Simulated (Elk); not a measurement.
Zn, 6 atoms in the cell. The cell holds a slab with vacuum, 6 atoms: a = 2.617 Å, b = 2.619 Å, c = 27.159 Å, α = 90.00°, β = 90.00°, γ = 119.98°.  The cell isn't the ideal one: the (0 0 1) slab of Zn, cut from the database cell, not relaxed.

| Property | Result |
| --- | --- |
| Program | Elk 11.2.3 (patched build) |
| Task | single point |
| Functional | PBE |
| Potentials or basis | APW+lo |
| rgkmax | 8 |
| k mesh | 8 × 8 × 1 |
| Occupations | fermi-dirac, width 0.05 eV |
| Spin | no spin polarisation |
| tasks | [0, 33, 43, 53] |
| Muffin-tin radii | Zn 2.31 bohr |
| gmaxvr | 14 |
| lmaxapw | 9 |
| lmaxo | 8 |
| nrmtscf | 1.5 |
| nempty | 8 |
| epspot | 1e-06 |
| epsengy | 1e-05 |
| maxscl | 120 |
| tforce | yes |
| tshift | no |

Potentials or basis: APW+lo.

Run with:

```bash
$ OMP_NUM_THREADS=8 elk
```

Hardware: 8 threads of Arm Neoverse V2, on a shared host.

Q: Estimate the wall time of this run.

A: Run time: 3.8 min on 8 threads of Arm Neoverse V2, on a shared host, peak memory 0.74 GiB. Counts: scf iterations 34, k points 36, basis 915.
